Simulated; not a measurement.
Computed with DFT PBE, scalar-relativistic, plane waves, PAW. Settings: cutoff 420 eV, Γ-centred meshes spaced at most about 0.3 Å⁻¹, and about 0.25 Å⁻¹ or finer for metals (2π included), Gaussian smearing. No spin polarisation.

All energies are static (0 K, no zero-point motion).

Two forms of Cs2P3 were relaxed alike.

A.

Space group P6/mmm (No. 191). a = 6.319 Å, b = 6.319 Å, c = 6.667 Å, α = 90.00°, β = 90.00°, γ = 120.00°
| atom | site | symmetry | x | y | z |
| --- | --- | --- | --- | --- | --- |
| Cs | 2d | -6m2 | 0.3333 | 0.6667 | 0.5000 |
| P | 2e | 6mm | 0.0000 | 0.0000 | 0.6728 |
| P | 1a | 6/mmm | 0.0000 | 0.0000 | 0.0000 |

B.

Space group P-3m1 (No. 164). a = 3.786 Å, b = 3.786 Å, c = 12.355 Å, α = 90.00°, β = 90.00°, γ = 120.00°
| atom | site | symmetry | x | y | z |
| --- | --- | --- | --- | --- | --- |
| Cs | 2d | 3m. | 0.3333 | 0.6667 | 0.2166 |
| P | 1a | -3m. | 0.0000 | 0.0000 | 0.0000 |
| P | 2d | 3m. | 0.3333 | 0.6667 | 0.5383 |

Task: Which form is favoured at zero pressure, and by what margin per atom?

Result: A is lower, by 189 meV/atom. A has space group P6/mmm (No. 191), 46.1 Å³/atom and no gap on its mesh; B has space group P-3m1 (No. 164), 30.7 Å³/atom and no gap. Counting P atoms around Cs (those within 1.25 times the shortest such distance or 1.15 times the sum of covalent radii), A has Cs 6 and B has Cs 7. A holds P–P chains (shortest 2.18 Å); B holds P–P nets (shortest 2.38 Å). The lower one is the more open, so pressure narrows the difference. In A, Cs is surrounded by 3 Cs at 3.65 Å and 6 P at 3.83 Å; P on a site of symmetry 6mm is surrounded by 2 P at 2.18–2.30 Å and 6 Cs at 3.83 Å; around P on a site of symmetry 6/mmm lie 2 P at 2.18 Å. In B, around Cs lie 3 P at 3.46 Å, 3 P at 3.73 Å, 6 Cs at 3.79 Å and 1 P at 3.97 Å; around P on a site of symmetry -3m lie 6 Cs at 3.46 Å and 6 P at 3.79 Å; P on a site of symmetry 3m has 3 P at 2.38 Å, 3 Cs at 3.73 Å, 6 P at 3.79 Å and 1 Cs at 3.97 Å. Both come from invented guesses. The lowest form computed isn't among them: it has space group Fmmm (No. 69), 37.2 Å³/atom, is reached from a cell as deposited in COD and lies 0.48 eV/atom below the best shown.

In P6/mmm, P-3m1 an odd number of electrons in the primitive cell allows no gap without spin; a larger cell or a magnetic state could open one. Cells relaxed within their symmetry can be saddle points. Some candidate types were left out of the draw beforehand, so a known form may be missing.
